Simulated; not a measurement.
Input for the program (plane-wave DFT, PAW):

```yaml
crystal:
  lattice:
    - [1.9495403332, 1.1255676362, 5.3643815281]
    - [-1.9495403332, 1.1255676362, 5.3643815281]
    - [0.0, -2.2511352724, 5.3643815281]
  atoms:
    - { symbol: Cd, position: [0.0, 0.0, 0.0] }
    - { symbol: Cl, position: [0.7429844736, 0.7429844736, 0.7429844736] }
    - { symbol: Cl, position: [0.2570155264, 0.2570155264, 0.2570155264] }
basis:
  ecutwfc: 420
kpoints:
  mp_grid: { grid: [9, 9, 9] }
hamiltonian:
  xc: pbe
scf:
  occupations: { method: gaussian, width: 0.02 }
output:
  forces: true
  stress: true
  eigenvalues: true
```

It can be run as
```bash
dft run input.yaml --threads 1 --pin off --backend cpu --events-out ev --progress --plain --runs-dir out  # memory cap (--max-ram) not shown
```

Theory: DFT PBE, scalar-relativistic, plane waves, PAW.

From the run's log, abridged (final results; tables in files aren't shown):

```
SCF 1 converged in 6 iterations: F = -10416.455337 eV  dr2 = 3.81e-8
SCF converged after 6 iterations
Free energy (F): -10416.455337 eV
Harris-Foulkes:  -10416.455337 eV  (|F-HF|=1.21e-8)
Internal energy: -10416.455337 eV  (E = F + TS)
E sigma→0 (E₀):  -10416.455337 eV
Fermi energy:    6.545609 eV
--- Per-component energies (eV) ---
  E_band       = -545.928560
  E_kinetic    = 830.383627
  E_local      = -4891.358769  (includes V_loc(G=0)·N_el)
  E_nonlocal   = 92.797017
  E_hartree    = 2212.692088
  E_xc         = -391.601491
  E_vxc        = -466.552630  (∫ρ·V_xc dr)
  E_paw        = -5403.695961  (= ΣΔE_a)
  E_vpaw       = -536.591137  (= ΣTr[D̂ρ^β])
  E_aug_tail   = 0.000195  (compensation charges beyond the density's cutoff)
  E_ewald      = -2865.672042
  E_smearing   =  0.000000  (= −TS)
--- Forces (eV/Å), atoms counted from 1 ---
  atom   1  Cd     0.00000000     0.00000000     0.00000000
  atom   2  Cl     0.00000000     0.00000000     1.17992831
  atom   3  Cl     0.00000000     0.00000000    -1.17992831
--- Stress (GPa, compression-positive) ---
        7.578418       0.000000       0.000000
        0.000000       7.578418       0.000000
        0.000000       0.000000       8.552490
  P = ⅓ Tr σ = 7.9031 GPa (79.031 kbar)
--- Band table (eV; the first three rows and the last of 85) ---
  k-point 0: bands = ["-95.5097", "-56.6227", "-56.5894", "-56.5894", "-9.5530", "-8.4206", "-2.1631", "-2.1631", "-1.8315", "-1.5203", "-1.5203", "1.8290", "3.7077", "3.7077", "4.3203", "4.3203", "4.6000", "8.3541", "10.5370", "13.1262", "13.1262"]
  k-point 1: bands = ["-95.5097", "-56.6227", "-56.5895", "-56.5894", "-9.4895", "-8.4474", "-2.1317", "-2.0866", "-1.7956", "-1.5356", "-1.5237", "1.8159", "3.3049", "3.5704", "4.0964", "4.3298", "4.5734", "8.8102", "10.9184", "12.7058", "13.4008"]
  k-point 2: bands = ["-95.5097", "-56.6226", "-56.5899", "-56.5895", "-9.3183", "-8.5178", "-2.0599", "-1.9057", "-1.6979", "-1.5653", "-1.5174", "1.6958", "2.6532", "3.2362", "3.5449", "4.3477", "4.4660", "9.6532", "11.5696", "12.6424", "14.1008"]
  k-point 84: bands = ["-95.5097", "-56.6227", "-56.5895", "-56.5894", "-9.3272", "-8.6597", "-2.1233", "-2.0979", "-1.6932", "-1.5350", "-1.5234", "2.1208", "3.3479", "3.4139", "3.5383", "4.3176", "4.4684", "9.6803", "11.2706", "13.4091", "13.7511"]
```

The run converged.

 The cell holds layers, and where no dispersion correction was added their binding is poorly described.

Time and hardware: the PBE single point behind this (3 atoms in its input) took 2.6 s of wall time on one thread (processor not recorded). The program was a development build.
